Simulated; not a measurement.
# F (Cmce), two-dimensional strain map

These are results of DFT PBEsol, scalar-relativistic, plane waves, PAW, not measurements. Cutoff 420 eV, Γ-centred 6×6×4 k-points, Gaussian smearing of 0.05 eV. No spin polarisation. Energies are free energies at this smearing, counted from the undisturbed cell; pressure is positive in compression.

Zero of the scan (as given, not relaxed at this level; it stands at -1.5 GPa, and it needn't be the usual structure):

```
CELL_PARAMETERS angstrom
3.54012 -2.09190 0.00000
3.54012 2.09190 0.00000
0.00000 0.00000 6.37573
ATOMIC_POSITIONS crystal
F 0.91254 0.08746 0.09601
F 0.58746 0.41254 0.59601
F 0.41254 0.58746 0.40399
F 0.08746 0.91254 0.90399
```

The cell holds molecules and no dispersion correction was added, so their binding is poorly described.

The cell is strained by p along both x and y and by q along z, fractional coordinates fixed. Points are written (p, q).

p was sampled at -0.030, -0.015, 0.000, 0.015, 0.030 and q at -0.030, -0.015, 0.000, 0.015, 0.030.

**Question.** Where on the computed points is the energy highest, and how high?

**Answer.** At (0.030, 0.030): 33.4 meV/atom.

**Question.** Away from (0, 0), which computed point is lowest?

**Answer.** (-0.030, -0.015): -6.3 meV/atom.

The map, in meV/atom:

```
 p \ q  -0.030  -0.015  0.000  0.015  0.030
-0.030    -2.9    -6.3   -4.9    1.1   11.1
-0.015    -4.3    -5.9   -2.7    4.6   15.9
 0.000    -5.0    -4.8    0.0    8.8   21.3
 0.015    -4.9    -3.0    3.2   13.4   27.2
 0.030    -4.2    -0.6    7.1   18.6   33.4
```

Timing: 25 of the runs behind this (PBEsol single point; inputs of 4 atoms) needed 1.6 to 2.1 s of wall time each (median 1.9 s), on one thread (processor not recorded). The program was a development build.
